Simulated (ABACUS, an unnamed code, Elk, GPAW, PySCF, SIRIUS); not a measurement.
# The bulk modulus of Ta

**What was measured.** The bulk modulus of Ta (Im-3m) is reported as 194 GPa (arxiv:1910.08312). The runs below try to reproduce it.

```cif
data_structure
_symmetry_space_group_name_H-M 'Im-3m'
_symmetry_Int_Tables_number 229
_cell_length_a 3.3026
_cell_length_b 3.3026
_cell_length_c 3.3026
_cell_angle_alpha 90.000
_cell_angle_beta 90.000
_cell_angle_gamma 90.000
_cell_volume 36.02
loop_
_atom_site_label
_atom_site_type_symbol
_atom_site_symmetry_multiplicity
_atom_site_Wyckoff_symbol
_atom_site_fract_x
_atom_site_fract_y
_atom_site_fract_z
_atom_site_occupancy
Ta1 Ta 2 a 0.00000 0.00000 0.00000 1
```

```csv
rung,level,program and potentials,cutoff (eV),k mesh,smearing,core time,chip,bulk modulus (GPa),miss,notes
LDA,LDA,"unnamed code, all-electron LAPW, scalar-relativistic",-,11 × 11 × 11,fermi-dirac 0.05,37 s,Intel Xeon Platinum 8488C Sapphire Rapids,226.3,+16.6 %,-
GGA,PBE,"ABACUS, PseudoDojo NC SR 0.4.1 PBE standard, plane waves",789,11 × 11 × 11,fermi-dirac 0.05,-,Intel Xeon Platinum 8259CL Skylake/Cascade Lake,194.6,+0.3 %,-
GGA,PBEsol,"GPAW, PAW data sets generated for this functional",600,11 × 11 × 11,fermi-dirac 0.05,-,Arm Neoverse V2,211.8,+9.2 %,-
GGA,PBEsol,"SIRIUS, PseudoDojo 0.4.1 PBEsol standard (scalar relativistic)",807,11 × 11 × 11,fermi-dirac 0.05,-,Arm Neoverse V1,211.6,+9.1 %,-
LDA,LDA,"Elk, all-electron APW+lo, large basis",-,11 × 11 × 11,fermi-dirac 0.05,-,Arm Neoverse V2,226.6,+16.8 %,-
GGA,PBEsol,"Elk, all-electron APW+lo, large basis",-,11 × 11 × 11,fermi-dirac 0.05,-,Intel Xeon Platinum 8375C Ice Lake,211.5,+9.0 %,-
LDA,LDA,"SIRIUS, all-electron FP-LAPW, apw+lo standard",-,11 × 11 × 11,fermi-dirac 0.05,-,Arm Neoverse V1,226.3,+16.6 %,-
GGA,PBEsol,"SIRIUS, all-electron FP-LAPW, apw+lo standard",-,11 × 11 × 11,fermi-dirac 0.05,-,Arm Neoverse V1,211.2,+8.9 %,-
GGA,AM05,"SIRIUS, all-electron FP-LAPW, apw+lo standard",-,11 × 11 × 11,fermi-dirac 0.05,-,Arm Neoverse V1,210.2,+8.4 %,-
GGA,WC,"SIRIUS, all-electron FP-LAPW, apw+lo standard",-,11 × 11 × 11,fermi-dirac 0.05,-,Arm Neoverse V1,210.6,+8.6 %,-
GGA,RPBE,"SIRIUS, all-electron FP-LAPW, apw+lo standard",-,11 × 11 × 11,fermi-dirac 0.05,-,Arm Neoverse V1,182.9,-5.7 %,-
GGA,revPBE,"SIRIUS, all-electron FP-LAPW, apw+lo standard",-,11 × 11 × 11,fermi-dirac 0.05,-,Arm Neoverse V1,185.7,-4.3 %,-
GGA,BLYP,"SIRIUS, all-electron FP-LAPW, apw+lo standard",-,11 × 11 × 11,fermi-dirac 0.05,-,Arm Neoverse V1,182.8,-5.8 %,-
GGA,PW91,"SIRIUS, all-electron FP-LAPW, apw+lo standard",-,11 × 11 × 11,fermi-dirac 0.05,-,Arm Neoverse V1,195.5,+0.8 %,-
GGA,PBEsol,"PySCF, DZVP-MOLOPT-SR/GTH-PBE (potentials made for PBE)",-,4 × 4 × 4,fermi-dirac 0.05,-,Intel Xeon Skylake/Cascade Lake,226.1,+16.5 %,coarse mesh; atomic basis; potentials made for PBE
LDA,LDA,"PySCF, DZVP-MOLOPT-SR/GTH-PBE (potentials made for PBE)",-,4 × 4 × 4,fermi-dirac 0.05,-,Intel Xeon Skylake/Cascade Lake,234.1,+20.7 %,coarse mesh; atomic basis; potentials made for PBE
```

Times are single runs on shared hosts, so they are rough; meshes, cutoffs and the tasks' sizes weigh on the time. Task: equation of state. All rows: no spin polarisation. Smearing widths are in eV. The cell comes from a database and isn't always the measured one. For a metal such meshes aren't converged. Meshes differ between rows, which moves values too. Meshes are those of the run's cell of 1 atom unless a note names another. Misses use the values as printed. Runs on faulty files, with rough fits or with known faults for this quantity aren't shown. No row holds spin-orbit coupling.

By rung: LDA 226.3 to 226.6; GGA 182.8 to 211.8; LDA on coarse meshes 234.1; GGA on coarse meshes 226.1 (GPa). Measured: 194 GPa (arxiv:1910.08312). Closest, coarse meshes and atomic bases left aside, is PBE (+0.3 %). The runs are for a static lattice, while measurements hold temperature and zero-point motion.
